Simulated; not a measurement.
K3AlH6: 41K NMR of the central transition

Cell: a Materials Project structure (computed, not necessarily an observed phase).

Space group P2_1/c (No. 14); a = 5.9751, b = 6.0124, c = 10.3266 Å, β = 124.79°.

| site | Wyckoff | site symmetry | x | y | z |
| --- | --- | --- | --- | --- | --- |
| K1 | 2d | -1 | 0.5000 | 0.5000 | 0.0000 |
| K3 | 4e | 1 | 0.2429 | 0.0283 | 0.7491 |
| Al | 2a | -1 | 0.0000 | 0.5000 | 0.5000 |
| H9 | 4e | 1 | 0.1312 | 0.2618 | 0.4642 |
| H13 | 4e | 1 | 0.7926 | 0.1711 | 0.0291 |
| H17 | 4e | 1 | 0.2620 | 0.0195 | 0.2030 |

One atom of each set is listed.

The numbers come from a DFT calculation (r2SCAN, plane waves and PAW, scalar-relativistic, 500 eV cutoff, Γ-centred 6×5×4 k-points, Fermi–Dirac smearing 0.02 eV).

41K has I = 3/2 and Q = 73.40 mb (Pyykkö 2018); at 11.7 T its Larmor frequency is ν₀ = 12.8 MHz. Only the quadrupole interaction is simulated: positions count from each site's isotropic chemical shift, and J coupling is left out, as are shift anisotropy and dipolar coupling, which fast spinning averages.

(1) Give C_Q, η, the quadrupolar product P_Q = |C_Q|(1 + η²/3)^½, the second-order isotropic shift and the breadth of the pattern (fast magic-angle spinning) for each K site.

Answers

(1) 

```json
{"site": "K1", "first shell": "6 H at 2.54–2.56 Å", "C_Q (MHz)": "-0.351", "η": "0.88", "P_Q (MHz)": "0.393", "δ_QIS (ppm)": "-23.6", "breadth (kHz)": "0.677"}
{"site": "K3", "first shell": "8 H at 2.70–3.01 Å", "C_Q (MHz)": "-1.28", "η": "0.84", "P_Q (MHz)": "1.42", "δ_QIS (ppm)": "-309", "breadth (kHz)": "8.89"}
```

δ_QIS = −(ν_Q²/30ν₀²)[I(I+1) − 3/4](1 + η²/3) × 10⁶ ppm with ν_Q = 3|C_Q|/[2I(2I−1)]; it falls as 1/B₀² in ppm, and the breadth as 1/B₀ in kHz.

The run behind this (20 atoms in its input) needed 48 s of wall time on one thread of Intel Xeon 6975P-C (Granite Rapids). Command: `dft run input.yaml --threads 1 --pin off --max-ram 2560MiB --backend cpu --events-out ev --progress --plain --runs-dir out`. The host was shared, and the program was a development build.
